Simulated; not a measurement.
# HfSi2: a relaxation, part 3 of 3

Aim: relax the cell and atoms of HfSi2.

DFT r2SCAN, scalar-relativistic, plane waves, PAW. The steps go on from the part before.

## (4) Full relaxation

Input file input.yaml:

```yaml
crystal:
  lattice:
    - [1.8394719967, -7.2800663806, 0.0]
    - [1.8394719967, 7.2800663806, 0.0]
    - [0.0, 0.0, 3.6278175388]
  atoms:
    - { symbol: Hf, position: [0.894431024, 0.105568976, 0.75] }
    - { symbol: Hf, position: [0.105568976, 0.894431024, 0.25] }
    - { symbol: Si, position: [0.5534465544, 0.4465534456, 0.75] }
    - { symbol: Si, position: [0.4465534456, 0.5534465544, 0.25] }
    - { symbol: Si, position: [0.2502638145, 0.7497361855, 0.75] }
    - { symbol: Si, position: [0.7497361855, 0.2502638145, 0.25] }
basis:
  ecutwfc: 500
kpoints:
  mp_grid: { grid: [10, 10, 10] }
hamiltonian:
  xc: r2scan
scf:
  occupations: { method: gaussian, width: 0.1 }
output:
  forces: true
  stress: true
  eigenvalues: true
relax:
  adjacent_minimum: "off"
  f_tol: 0.005
  max_steps: 80
  cell: { stress_tol: 0.05 }
```

Run with:

```console
dft run input.yaml --threads 1 --pin off --max-ram 2560MiB --backend cpu --events-out ev --progress --plain --runs-dir out
```

Standard output:

```text
Warning: RAYON_NUM_THREADS=1 ignored (pool sized by the plan → 1); use --threads N
basis.fft_grid_basis auto: the FFT boxes are laid along the combinations [[1, 1, 0], [0, 1, 0], [0, 0, 1]] of the cell's own vectors, 3.679, 7.509 and 3.628 Å long. The dense box has 27×60×27 points. Along the cell's own vectors, as sized, it would have 60×60×27, 2.22 times as many. Of the 8 symmetry operations that the crystal satisfies within crystal.symmetry.tolerance (time reversal apart; of a slab, those that keep its plane) the dense box along the cell's own vectors carries 8, and the one as laid loses 4 of those. basis.fft_grid_basis: typed keeps the cell's own vectors: state it where this run's energies or levels are differenced outside the engine with another run's, or held beside a run that keeps those vectors.
Engine: dft, aarch64-unknown-linux-gnu
Pseudopotentials: kind: paw
Pseudopotential: Hf, paw, valence charge 26, recommended cutoff 500 eV (meta_gga), Hf.paw
Pseudopotential: Si, paw, valence charge 4, recommended cutoff 500 eV (meta_gga), Si.paw
Functional definition: r2SCAN
  parameter k0 = 0.174
  parameter k1 = 0.065
  parameter a1 = 4.9479
  exchange = r2scan_x(k0 = k0, k1 = k1, a1 = a1)
  correlation = r2scan_c
Crystal: 6 atoms, lattice volume = 97.164 Å³
Basis set: ecut = 500 eV, 2457 PW (Γ), FFT grids on a1+a2, a2, a3, exchange–correlation on 108×240×108 points (64 copies of the dense FFT grid, shifted against one another)
Bands: 41, of which v1, the nominal top of the filled ones, is band 34 counted from 1 (33 counted from 0)
Symmetry: 8 space group operations
Space group: Cmcm (ITA 63), of the structure as read, at distance tolerance 4.6e-5 Å
k-points: 186 of 1000
Non-local potential: Hf, projectors of the file, l = 0: 3, l = 1: 2, l = 2: 2, l = 3: 3
Non-local potential: Si, projectors of the file, l = 0: 2, l = 1: 2, l = 2: 2
PAW form: soft (Blöchl's): semilocal exchange-correlation on the pseudo side does not see the compensation charge
PAW frozen core: Hf, regenerated for the run's functional (the file was generated under x = pbe(κ = 0.804, μ = 0.2195149727645171), c = pbe(β = 0.06672455060314922))
PAW frozen core: Si, regenerated for the run's functional (the file was generated under x = pbe(κ = 0.804, μ = 0.2195149727645171), c = pbe(β = 0.06672455060314922))
PAW one-centre angular grid: Hf, 974 points (default); XC on 160 Gauss nodes
PAW one-centre angular grid: Si, 302 points (default); XC on 160 Gauss nodes
Initial density: superposition of atomic densities (neutral atoms: chi_scale 0, normalization atom), corrected by the library's trained network
Initial wavefunctions: pseudopotential atomic-orbital guess
Functional: x = r2scan, c = r2scan; τ floored in thin density (d = 2e-4 eV/Å³)
SCF iter   1: F=—  HF=-34025.692172 eV  |F-HF|=—  |Δ(HF+E_count)|=         —  Δρ=7.60e-3  dr2=1.03e-1  dr2_τ=7.24e-2  ethr=1.77e-3  ⟨swp⟩=6.5  Hψ=30053  notcnv=0
preconditioner: auto → Kerker (q_TF=auto, 2.571 Å⁻¹)  [metal: Δε(μ)=0.020 eV  Ē_g=11.698 eV  σ=0.100 eV  W_gap=0.11  n_scr=30 (ndim 8)  ℏωp=27.2 eV  f_vac=0.000  D(μ)=1.34/eV (n_scr^D=2)]
SCF iter   2: F=—  HF=-34025.766675 eV  |F-HF|=—  |Δ(HF+E_count)|=   7.45e-2  Δρ=3.30e-3  dr2=1.15e-2  dr2_τ=2.90e-3  ethr=1.52e-4  ⟨swp⟩=2.0  Hψ=16405  notcnv=0  defer=335
SCF iter   3: F=—  HF=-34025.764334 eV  |F-HF|=—  |Δ(HF+E_count)|=   2.34e-3  Δρ=2.52e-3  dr2=7.51e-3  dr2_τ=7.25e-5  ethr=1.70e-5  ⟨swp⟩=2.0  Hψ=10098  notcnv=0  defer=335
SCF iter   4: F=—  HF=-34025.765018 eV  |F-HF|=—  |Δ(HF+E_count)|=   6.84e-4  Δρ=8.54e-4  dr2=9.86e-4  dr2_τ=4.53e-5  ethr=1.10e-5  ⟨swp⟩=2.0  Hψ=8664  notcnv=0  defer=335
SCF iter   5: F=—  HF=-34025.765039 eV  |F-HF|=—  |Δ(HF+E_count)|=   2.11e-5  Δρ=1.35e-4  dr2=4.48e-5  dr2_τ=2.27e-6  ethr=1.45e-6  ⟨swp⟩=2.0  Hψ=8981  notcnv=0  defer=335
SCF iter   6: F=—  HF=-34025.765035 eV  |F-HF|=—  |Δ(HF+E_count)|=   3.98e-6  Δρ=3.49e-5  dr2=3.63e-6  dr2_τ=8.88e-8  ethr=6.59e-8  ⟨swp⟩=2.8  Hψ=13173  notcnv=0  defer=335
SCF iter   7: F=—  HF=-34025.765035 eV  |F-HF|=—  |Δ(HF+E_count)|=   4.84e-7  Δρ=1.19e-5  dr2=3.19e-7  dr2_τ=2.83e-9  ethr=5.34e-9  ⟨swp⟩=2.0  Hψ=13635  notcnv=0  defer=335
SCF iter   8: F=-34025.765035 eV  HF=-34025.765035 eV  |F-HF|=1.18e-8  |Δ(HF+E_count)|=   2.18e-9  Δρ=3.47e-6  dr2=1.95e-8  dr2_τ=2.23e-9  ethr=1.47e-10  ⟨swp⟩=9.3  Hψ=33984  notcnv=0
SCF 1 converged in 8 iterations: F = -34025.765035 eV  dr2 = 1.95e-8
relax step   1: F+E_penalty+E_count = -34025.76503483 eV  Δ(F+E_penalty+E_count) = +0.000e0 eV  max|allowed force component| = 3.326e-2 eV/Å  Δτ_max = 0.0000 Å  P = -0.089 GPa  Ω = 97.164 Å³  (8 SCF iters, dr2 threshold 1.00e-7 eV, accepted)
Crystal: 6 atoms, lattice volume = 97.100 Å³
Initial density: handed on by an earlier stage of this run
Initial wavefunctions: those handed on with the density
iter 1 solved again at ethr=8.12e-6 eV; its pass at ethr=3.10e-3 eV (dr2=5.52e-3 eV) is discarded
SCF iter   1: F=—  HF=-34025.752700 eV  |F-HF|=—  |Δ(HF+E_count)|=         —  Δρ=1.96e-3  dr2=5.68e-3  dr2_τ=1.59e-2  ethr=8.12e-6  ⟨swp⟩=1.2  Hψ=36787  notcnv=0
preconditioner: auto → Kerker (q_TF=auto, 2.571 Å⁻¹)  [metal: Δε(μ)=0.004 eV  Ē_g=11.458 eV  σ=0.100 eV  W_gap=0.02  n_scr=30 (ndim 8)  ℏωp=27.2 eV  f_vac=0.000  D(μ)=1.24/eV (n_scr^D=2)]
SCF iter   2: F=—  HF=-34025.763350 eV  |F-HF|=—  |Δ(HF+E_count)|=   1.06e-2  Δρ=1.11e-3  dr2=2.02e-3  dr2_τ=2.93e-5  ethr=8.12e-6  ⟨swp⟩=2.0  Hψ=13932  notcnv=0
SCF iter   3: F=—  HF=-34025.762838 eV  |F-HF|=—  |Δ(HF+E_count)|=   5.12e-4  Δρ=2.79e-4  dr2=1.32e-4  dr2_τ=1.04e-5  ethr=2.97e-6  ⟨swp⟩=2.0  Hψ=9608  notcnv=0
SCF iter   4: F=—  HF=-34025.762813 eV  |F-HF|=—  |Δ(HF+E_count)|=   2.48e-5  Δρ=1.37e-4  dr2=2.06e-5  dr2_τ=1.29e-6  ethr=1.94e-7  ⟨swp⟩=2.0  Hψ=12557  notcnv=0
SCF iter   5: F=—  HF=-34025.762808 eV  |F-HF|=—  |Δ(HF+E_count)|=   5.20e-6  Δρ=1.02e-4  dr2=9.19e-6  dr2_τ=4.40e-7  ethr=3.03e-8  ⟨swp⟩=2.0  Hψ=12902  notcnv=0
SCF iter   6: F=-34025.762810 eV  HF=-34025.762810 eV  |F-HF|=6.62e-8  |Δ(HF+E_count)|=   2.64e-6  Δρ=1.69e-5  dr2=2.86e-7  dr2_τ=2.42e-8  ethr=8.82e-10  ⟨swp⟩=5.3  Hψ=38150  notcnv=0
SCF 2 converged in 6 iterations: F = -34025.762810 eV  dr2 = 2.86e-7
relax step   2: F+E_penalty+E_count = -34025.76281027 eV  Δ(F+E_penalty+E_count) = +2.225e-3 eV  max|allowed force component| = 3.427e-2 eV/Å  Δτ_max = 0.0100 Å  P = +0.032 GPa  Ω = 97.100 Å³  energy of the carried Pulay correction = +3.820e-6 eV  (6 SCF iters, dr2 threshold 6.00e-7 eV, rejected (line search))
Crystal: 6 atoms, lattice volume = 97.142 Å³
Basis set: ecut = 500 eV, 2481 PW (Γ), FFT grids on a1+a2, a2, a3, exchange–correlation on 108×240×108 points (64 copies of the dense FFT grid, shifted against one another)
iter 1 solved again at ethr=2.64e-6 eV; its pass at ethr=3.10e-3 eV (dr2=1.79e-3 eV) is discarded
SCF iter   1: F=—  HF=-34025.764823 eV  |F-HF|=—  |Δ(HF+E_count)|=         —  Δρ=1.12e-3  dr2=1.87e-3  dr2_τ=5.43e-3  ethr=2.64e-6  ⟨swp⟩=2.1  Hψ=35591  notcnv=0
preconditioner: auto → Kerker (q_TF=auto, 2.571 Å⁻¹)  [metal: Δε(μ)=0.009 eV  Ē_g=11.457 eV  σ=0.100 eV  W_gap=0.05  n_scr=30 (ndim 8)  ℏωp=27.2 eV  f_vac=0.000  D(μ)=1.32/eV (n_scr^D=2)]
SCF iter   2: F=—  HF=-34025.768393 eV  |F-HF|=—  |Δ(HF+E_count)|=   3.57e-3  Δρ=6.37e-4  dr2=6.76e-4  dr2_τ=9.46e-6  ethr=2.64e-6  ⟨swp⟩=2.0  Hψ=13936  notcnv=0
SCF iter   3: F=—  HF=-34025.768225 eV  |F-HF|=—  |Δ(HF+E_count)|=   1.68e-4  Δρ=1.54e-4  dr2=4.19e-5  dr2_τ=3.12e-6  ethr=9.94e-7  ⟨swp⟩=2.0  Hψ=9556  notcnv=0
SCF iter   4: F=—  HF=-34025.768218 eV  |F-HF|=—  |Δ(HF+E_count)|=   7.46e-6  Δρ=7.16e-5  dr2=4.73e-6  dr2_τ=2.28e-7  ethr=6.16e-8  ⟨swp⟩=2.0  Hψ=9726  notcnv=0
SCF iter   5: F=—  HF=-34025.768219 eV  |F-HF|=—  |Δ(HF+E_count)|=   1.59e-6  Δρ=3.50e-5  dr2=1.27e-6  dr2_τ=1.03e-7  ethr=6.96e-9  ⟨swp⟩=2.0  Hψ=12706  notcnv=0
SCF iter   6: F=—  HF=-34025.768219 eV  |F-HF|=—  |Δ(HF+E_count)|=   5.42e-7  Δρ=1.30e-5  dr2=2.05e-7  dr2_τ=8.66e-9  ethr=1.87e-9  ⟨swp⟩=2.0  Hψ=13963  notcnv=0
SCF iter   7: F=—  HF=-34025.768219 eV  |F-HF|=—  |Δ(HF+E_count)|=   4.02e-8  Δρ=2.13e-6  dr2=7.30e-9  dr2_τ=1.86e-10  ethr=3.02e-10  ⟨swp⟩=2.0  Hψ=10654  notcnv=0
SCF iter   8: F=—  HF=-34025.768219 eV  |F-HF|=—  |Δ(HF+E_count)|=  7.93e-10  Δρ=6.55e-7  dr2=4.16e-10  dr2_τ=7.18e-12  ethr=1.07e-11  ⟨swp⟩=2.0  Hψ=13345  notcnv=0
SCF iter   9: F=-34025.768219 eV  HF=-34025.768219 eV  |F-HF|=0.00e0  |Δ(HF+E_count)|=  3.35e-10  Δρ=1.31e-7  dr2=4.08e-11  dr2_τ=1.02e-12  ethr=1.00e-12  ⟨swp⟩=5.1  Hψ=32383  notcnv=0
SCF 3 converged in 9 iterations: F = -34025.768219 eV  dr2 = 4.08e-11
relax step   3: F+E_penalty+E_count = -34025.76821868 eV  Δ(F+E_penalty+E_count) = -3.184e-3 eV  max|allowed force component| = 8.419e-3 eV/Å  Δτ_max = 0.0046 Å  P = -0.043 GPa  Ω = 97.142 Å³  energy of the carried Pulay correction = +1.280e-6 eV  (9 SCF iters, accepted)
Crystal: 6 atoms, lattice volume = 97.130 Å³
iter 1 solved again at ethr=1.95e-9 eV; its pass at ethr=3.10e-3 eV (dr2=1.33e-6 eV) is discarded
SCF iter   1: F=—  HF=-34025.768226 eV  |F-HF|=—  |Δ(HF+E_count)|=         —  Δρ=3.17e-5  dr2=1.33e-6  dr2_τ=8.06e-6  ethr=1.95e-9  ⟨swp⟩=2.6  Hψ=34429  notcnv=0
preconditioner: auto → Kerker (q_TF=auto, 2.571 Å⁻¹)  [metal: Δε(μ)=0.005 eV  Ē_g=11.458 eV  σ=0.100 eV  W_gap=0.03  n_scr=30 (ndim 8)  ℏωp=27.2 eV  f_vac=0.000  D(μ)=1.31/eV (n_scr^D=2)]
SCF iter   2: F=—  HF=-34025.768231 eV  |F-HF|=—  |Δ(HF+E_count)|=   4.87e-6  Δρ=1.84e-5  dr2=5.59e-7  dr2_τ=8.20e-9  ethr=1.95e-9  ⟨swp⟩=2.0  Hψ=13968  notcnv=0
SCF iter   3: F=—  HF=-34025.768231 eV  |F-HF|=—  |Δ(HF+E_count)|=   4.31e-8  Δρ=4.61e-6  dr2=4.38e-8  dr2_τ=4.30e-9  ethr=8.23e-10  ⟨swp⟩=2.0  Hψ=9247  notcnv=0
SCF iter   4: F=-34025.768231 eV  HF=-34025.768231 eV  |F-HF|=1.40e-9  |Δ(HF+E_count)|=   3.39e-9  Δρ=2.39e-6  dr2=6.96e-9  dr2_τ=3.22e-10  ethr=1.48e-11  ⟨swp⟩=4.1  Hψ=27456  notcnv=0
SCF 4 converged in 4 iterations: F = -34025.768231 eV  dr2 = 6.96e-9
relax step   4: F+E_penalty+E_count = -34025.76823126 eV  Δ(F+E_penalty+E_count) = -1.258e-5 eV  max|allowed force component| = 4.905e-3 eV/Å  Δτ_max = 0.0004 Å  P = -0.019 GPa  Ω = 97.130 Å³  energy of the carried Pulay correction = +2.030e-6 eV  (4 SCF iters, dr2 threshold 1.00e-8 eV, accepted)
Initial wavefunctions: pseudopotential atomic-orbital guess (no wavefunctions were taken with the density)
iter 1 solved again at ethr=1.57e-7 eV; its pass at ethr=3.10e-3 eV (dr2=1.07e-4 eV) is discarded
SCF iter   1: F=—  HF=-34025.768229 eV  |F-HF|=—  |Δ(HF+E_count)|=         —  Δρ=4.33e-6  dr2=7.76e-9  dr2_τ=4.11e-9  ethr=1.57e-7  ⟨swp⟩=3.1  Hψ=51606  notcnv=0
eigensolver tolerance schedule: the retry pair's looser diagonalisation over-reported the residual by 13760.86 of it (diagonalisation noise at 2.31 of the residual, at the tolerance the schedule requests for it); recorded, not acted on — ethr = c·dr2/N_el stays at c = 1.0e-1
SCF iter   2: F=—  HF=-34025.768228 eV  |F-HF|=—  |Δ(HF+E_count)|=   5.18e-7  Δρ=2.50e-6  dr2=3.85e-9  dr2_τ=4.45e-10  ethr=1.14e-11  ⟨swp⟩=3.0  Hψ=16901  notcnv=0
SCF iter   3: F=—  HF=-34025.768229 eV  |F-HF|=—  |Δ(HF+E_count)|=   8.90e-9  Δρ=5.82e-7  dr2=5.99e-10  dr2_τ=3.57e-11  ethr=5.66e-12  ⟨swp⟩=2.0  Hψ=13362  notcnv=0
SCF iter   4: F=—  HF=-34025.768229 eV  |F-HF|=—  |Δ(HF+E_count)|=  2.91e-10  Δρ=4.00e-7  dr2=2.01e-10  dr2_τ=1.02e-11  ethr=1.00e-12  ⟨swp⟩=2.1  Hψ=12687  notcnv=0
SCF iter   5: F=-34025.768229 eV  HF=-34025.768229 eV  |F-HF|=1.46e-11  |Δ(HF+E_count)|=  2.11e-10  Δρ=1.08e-7  dr2=2.06e-11  dr2_τ=2.31e-12  ethr=1.00e-12  ⟨swp⟩=3.6  Hψ=30913  notcnv=0
SCF 5 converged in 5 iterations: F = -34025.768229 eV  dr2 = 2.06e-11
relax step   5: F+E_penalty+E_count = -34025.76822850 eV  Δ(F+E_penalty+E_count) = +2.757e-6 eV  max|allowed force component| = 4.919e-3 eV/Å  Δτ_max = 0.0000 Å  P = -0.019 GPa  Ω = 97.130 Å³  stress off target by 3.58e-2 GPa  SCF on the basis re-selected at this cell (its energy is not comparable with the rows above)  (5 SCF iters)
basis re-selected at this cell: Δ(F+E_penalty+E_count) = +2.757e-6 eV, ΔP = +0.000 GPa vs the last step (what re-selecting the basis moved, of the pressure what is left beyond the Pulay correction that the steps carried, after the strain that the cell walked since its last selection, with what the two solves' SCF thresholds leave and, on support functions, any second-order correction that the steps lacked; it is no measure of the basis error at this ecutwfc). This SCF's stress stands 3.58e-2 GPa from its target on what of the cell is left free (relax.cell.stress_tol is 5.00e-2 GPa) and its largest allowed force component is 4.92e-3 eV/Å (relax.f_tol is 5.00e-3 eV/Å): within both
SCF converged after 5 iterations
Free energy (F): -34025.768229 eV
Harris-Foulkes:  -34025.768229 eV  (|F-HF|=1.46e-11)
Internal energy: -34025.761687 eV  (E = F + TS)
E sigma→0 (E₀):  -34025.764958 eV
Entropy (-TS):   -0.006542 eV (-1.090 meV/atom)
Fermi energy:    15.729820 eV
--- Per-component energies (eV) ---
  E_band       = -41.740634
  E_kinetic    = 1019.586990
  E_local      = -13072.973827  (includes V_loc(G=0)·N_el)
  E_nonlocal   = -2399.090172
  E_hartree    = 6166.055397
  E_xc         = -777.836481
  E_vxc        = -793.915177  (∫ρ·V_xc dr)
  E_paw        = -15980.975261  (= ΣΔE_a)
  E_vpaw       = 2835.266470  (= ΣTr[D̂ρ^β])
  E_aug_tail   = 0.000015  (compensation charges beyond the density's cutoff)
  E_vtau       = 37.274037  (kinetic-family band-sum trace: ∫τ·v_τ [+ j·A + Jᵃ·Aᵃ] dr)
  E_ewald      = -8980.865660
  E_core_change = 0.337312  (= ΣΔE_core)
  E_smearing   = -0.006542  (= −TS)
  E_closure    = -0.000000  (closes the sum)
  Σ components = -34025.768229   (vs F -34025.768229, Δ=0.00e0)
--- Forces (eV/Å), atoms counted from 1 ---
  atom   1  Hf     0.00000000     0.00009036     0.00000000
  atom   2  Hf     0.00000000    -0.00009036     0.00000000
  atom   3  Si     0.00000000     0.00491941     0.00000000
  atom   4  Si     0.00000000    -0.00491941     0.00000000
  atom   5  Si     0.00000000    -0.00434179     0.00000000
  atom   6  Si     0.00000000     0.00434179     0.00000000
  max |Σ_I F_I| component: 0.00e0 eV/Å
--- Stress (GPa, compression-positive) ---
       -0.013817       0.000000       0.000000
        0.000000      -0.007941       0.000000
        0.000000       0.000000      -0.035799
  P = ⅓ Tr σ = -0.0192 GPa (-0.192 kbar)
--- Band table (eV; the first three rows and the last of 186) ---
  k-point 0: bands = ["-48.1064", "-48.1019", "-16.2892", "-16.1837", "-16.1669", "-16.1646", "-16.1418", "-16.1121", "2.1531", "3.4014", "3.4140", "3.4194", "3.4224", "3.4226", "3.4243", "3.4272", "3.4312", "3.4329", "3.4342", "3.4359", "3.4364", "3.4405", "3.4502", "4.2465", "6.6482", "11.7816", "12.2631", "12.3513", "12.5484", "12.8916", "12.9116", "12.9248", "13.0532", "15.7339", "17.0512", "17.1376", "17.4576", "17.7290", "17.9085", "18.1914", "18.3131"]
  k-point 1: bands = ["-48.1059", "-48.1017", "-16.2855", "-16.1820", "-16.1727", "-16.1660", "-16.1478", "-16.1256", "2.2841", "3.4034", "3.4139", "3.4192", "3.4225", "3.4232", "3.4244", "3.4257", "3.4325", "3.4336", "3.4345", "3.4352", "3.4375", "3.4402", "3.4487", "4.3393", "6.7937", "10.8395", "11.4289", "12.4386", "12.6232", "12.9336", "13.0703", "13.0893", "13.6360", "16.2244", "16.4016", "16.8023", "17.0901", "17.6183", "17.9334", "18.5457", "18.8358"]
  k-point 2: bands = ["-48.1047", "-48.1011", "-16.2761", "-16.2019", "-16.1774", "-16.1638", "-16.1595", "-16.1564", "2.6692", "3.4090", "3.4129", "3.4182", "3.4225", "3.4226", "3.4241", "3.4264", "3.4322", "3.4348", "3.4359", "3.4367", "3.4395", "3.4407", "3.4466", "4.6186", "7.2061", "9.4045", "10.1042", "12.5515", "12.8244", "12.9459", "13.0857", "13.2561", "14.4975", "15.5200", "15.9970", "16.5973", "17.0984", "17.3076", "18.6756", "18.7402", "19.0486"]
  k-point 185: bands = ["-48.1006", "-48.1006", "-16.2891", "-16.2891", "-16.1879", "-16.1879", "-16.1616", "-16.1616", "3.4032", "3.4032", "3.4160", "3.4160", "3.4234", "3.4234", "3.4275", "3.4275", "3.4345", "3.4345", "3.4415", "3.4415", "3.4464", "3.4464", "5.5597", "5.5597", "5.9671", "5.9671", "11.2833", "11.2833", "12.1651", "12.1651", "13.2660", "13.2660", "14.6818", "14.6818", "15.8051", "15.8051", "18.3465", "18.3465", "19.0451", "19.0451", "19.2485"]
--- Relaxed structure (4 steps of the walk, 3 accepted, 1 SCFs on fresh bases) ---
  F+E_penalty+E_count = -34025.76822850 eV   max|allowed force component| = 4.919e-3 eV/Å   (the final SCF, on the basis selected at the relaxed cell)
  cell:  # Å, volume = 97.1300 Å³
    - [1.8280854019170245, -7.293810327338987, 0.0]
    - [1.8280854019170245, 7.293810327338987, 0.0]
    - [0.0, 0.0, 3.6422715839510977]
  atoms:
    - { symbol: Hf, position: [0.8942606323812581, 0.10573936761874198, 0.75] }
    - { symbol: Hf, position: [0.10573936761874198, 0.8942606323812581, 0.25] }
    - { symbol: Si, position: [0.5531259598178673, 0.4468740401821327, 0.75] }
    - { symbol: Si, position: [0.4468740401821327, 0.5531259598178673, 0.25] }
    - { symbol: Si, position: [0.25026099686035563, 0.7497390031396444, 0.75] }
    - { symbol: Si, position: [0.7497390031396444, 0.25026099686035563, 0.25] }
```

Wall time 8.8 min (1 thread of Arm Neoverse V2, shared host); peak memory 0.99 GiB.

Relaxation path:

```csv
step,E - E(step 1) (eV/cell),largest force component (eV/Å),pressure (GPa),volume (Å³)
1,0.0000,0.0333,-0.09,97.16
2,0.0022,0.0343,0.03,97.10
3,-0.0032,0.0084,-0.04,97.14
4,-0.0032,0.0049,-0.02,97.13
5,-0.0032,0.0049,-0.02,97.13
```

Step 1 is the start. Step 5 repeats the geometry before it on a plane-wave basis chosen anew for that cell, so its energy need not be comparable with the rows above. Step 2 was tried and not accepted.

Lengths and angles in the start's conventional setting:

|  | before | after | change |
| --- | --- | --- | --- |
| a (Å) | 3.679 | 3.656 | -0.6 % |
| b (Å) | 14.560 | 14.588 | +0.2 % |
| c (Å) | 3.628 | 3.642 | +0.4 % |
| volume (Å³/atom) | 16.19 | 16.19 | 0.0 % |
| shortest distance (Å) | 2.390 | 2.391 | +0.1 % |
| space group (0.01 Å) | Cmcm | Cmcm | same |

The run keeps the 8 symmetry operations of the start, so it could not have lowered the symmetry.

## (5) Changing settings: n_extra_bands 32, accuracy low, ecutwfc left out

Input file input.yaml:

```yaml
crystal:
  lattice:
    - [1.8280854019, -7.2938103273, 0.0]
    - [1.8280854019, 7.2938103273, 0.0]
    - [0.0, 0.0, 3.642271584]
  atoms:
    - { symbol: Hf, position: [0.8942606324, 0.1057393676, 0.75] }
    - { symbol: Hf, position: [0.1057393676, 0.8942606324, 0.25] }
    - { symbol: Si, position: [0.5531259598, 0.4468740402, 0.75] }
    - { symbol: Si, position: [0.4468740402, 0.5531259598, 0.25] }
    - { symbol: Si, position: [0.2502609969, 0.7497390031, 0.75] }
    - { symbol: Si, position: [0.7497390031, 0.2502609969, 0.25] }
kpoints:
  mp_grid: { grid: [10, 10, 10] }
hamiltonian:
  xc: r2scan
scf:
  occupations: { method: gaussian, width: 0.1 }
  n_extra_bands: 32
output:
  forces: true
  eigenvalues: true
  stress: true
accuracy: low
```

Run with:

```console
dft run input.yaml --threads 1 --pin off --max-ram 2560MiB --backend cpu --events-out ev --progress --plain --runs-dir out
```

Standard output, shortened:

```text
settings of this run that can trade accuracy for cost: accuracy: low. Do not mix this run's numbers with those of runs without the same settings; the input reference describes each key
Warning: RAYON_NUM_THREADS=1 ignored (pool sized by the plan → 1); use --threads N
[...]
scf.n_extra_bands = 32 over 34 filled bands (N_el = 68.0): the run solves 66 bands
[...]
[... 2 set-up lines as earlier in the session ...]
[...]
  atom   6  Si     0.00000000     0.00434260     0.00000000
[...]
--- Stress (GPa, compression-positive) ---
       -0.013977       0.000000       0.000000
        0.000000      -0.008224       0.000000
        0.000000       0.000000      -0.036014
  P = ⅓ Tr σ = -0.0194 GPa (-0.194 kbar)
--- Band table (eV; the first three rows and the last of 186) ---
[...]
settings of this run that can trade accuracy for cost: accuracy: low. Do not mix this run's numbers with those of runs without the same settings; the input reference describes each key
```

It took 2.2 min on 1 thread of Arm Neoverse V2, shared host; peak memory 1.2 GiB.

```tsv
run	ending	energy change	pressure (GPa)	gap (eV)	force (eV/Å)	cycles	time
step 4	converged	0	0.0	0.00	0.00	-	8.8 min
variant	converged	0.0 meV/atom	0.0	0.00	0.00	8	2.2 min
```

Changing the band count and accuracy level leaves the energy as it was (0.0 meV/atom).

## (6) Outcome

The summary covers parts 1 to 3.

| quantity | value |
| --- | --- |
| relaxed cell (conventional) | a = 3.656 Å, b = 14.588 Å, c = 3.642 Å, α = 90.00°, β = 90.00°, γ = 90.00° |
| space group (0.01 Å) | Cmcm (No. 63) |
| volume | 16.19 Å³/atom |
| formation energy (elements from runs with the same settings, not shown) | -0.56 eV/atom |
| energy, smearing taken to zero | -5670.9608 eV/atom |
| gap on the mesh | none (metal) |
| remaining pressure | -0.02 GPa |
| step 5, run with n_extra_bands 32, accuracy low, ecutwfc left out (against step 4) | 0.0 meV/atom |

Relaxation left the volume within 0.5 % of the start. The mesh shows no gap. Spin-orbit coupling is left out for Hf.
